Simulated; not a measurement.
## MgRh: a fit and a missing row

MgRh, Pm-3m, a = 3.090 Å. The structure is a COD entry; whether it is the stable form wasn't checked. The program: r2SCAN, PAW, 500 eV, Γ-centred 14×14×14 mesh on 2 atoms, Gaussian smearing 0.10 eV; no spin polarisation. Symmetry fixes shape and atoms, so the cell is only scaled; pressure is positive in compression.

| V (Å³/atom) | P (GPa) |
| --- | --- |
| 12.986 | 21.69 |
| 13.429 | 14.84 |
| 13.872 | 9.06 |
| 14.314 | 4.15 |
| 14.757 | 0.00 |
| 15.200 | ? |
| 15.642 | -6.52 |
| 16.233 | -9.81 |

Take V0 = 14.757 Å³/atom, fit the third-order Birch–Murnaghan form to the other rows, and predict the missing pressure.

With the Eulerian strain f = ½[(V0/V)^(2/3) − 1] and y = P/[3f(1 + 2f)^(5/2)], the form is the line y = B0 + 1.5 B0 (B0′ − 4) f. Rows (f, y): 0.04448, 131.4; 0.03244, 130.3; 0.02105, 129.4; 0.01026, 128.2; -0.01904, 125.8; -0.03079, 124.5. Means f = 0.009733, y = 128.27; Σ(Δf)² = 0.004321, ΣΔfΔy = 0.3914; the slope is their ratio. y = 127.4 + 90.58 f GPa, so B0 = 127.4 GPa and B0′ = 4 + 2 × (90.58)/(3 × 127.4) = 4.47. At V = 15.200, f = -0.00976, y = 126.52 and P = -3.53 GPa. The run gave -3.53 GPa, the same to the digits shown.

Wall-clock times with 2 atoms in the input, where recorded: r2SCAN single point (6 runs), 8 to 9.4 s each; r2SCAN cell relaxation, 33 s. They ran on one thread of Arm Neoverse V1. This isn't a like-for-like benchmark. The hosts were shared, and the program was a development build.
